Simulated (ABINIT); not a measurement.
MnAu: equation of state with r2SCAN

Crystal: MnAu.

```
CELL_PARAMETERS angstrom
3.20776 0.00000 0.00000
0.00000 3.20776 0.00000
0.00000 0.00000 3.20776
ATOMIC_POSITIONS crystal
Au 0.00000 0.00000 0.00000
Mn 0.50000 0.50000 0.50000
```

The cell comes from a database or a generator and needn't be the stable form of this composition.

```json
{"Program": "ABINIT 10.8.3 (patched build)", "Task": "equation of state", "Functional": "r2SCAN", "Potentials or basis": "JTH PAW PBE v2.0", "Cutoff": "844 eV", "k mesh": "5 × 5 × 5", "Occupations": "fermi-dirac, width 0.05 eV", "Spin": "collinear spin, ferromagnetic start", "Starting moments": "[0.0, 4.0] μB"}
```

```yaml
Equilibrium_volume: "16.80 Å³/atom (rough: see the caveat)"
Bulk_modulus: 124 GPa (rough)
```

Energy against volume, from the lowest point:
```
volume (Å³/atom)  energy (meV/atom)
          15.513              39.99
          15.843              22.00
          16.173               9.07
          16.503               1.84
          16.834               0.00
          17.164               3.02
          17.494              10.60
```

Wall time 6 min on 4 MPI ranks on Arm Neoverse V2 (shared host), peak memory 0.8 GiB a rank.

Caveat: the k mesh is coarse (spacing up to 0.39 Å⁻¹), so the values aren't converged; pressures at fixed basis lie under the slope of the energies; the fit is doubtful: noisy points or a state that changes with volume; the PAW data sets were made with another functional, which shifts forces and pressure a little. Spin-orbit coupling is left out, which matters for the levels of Au.
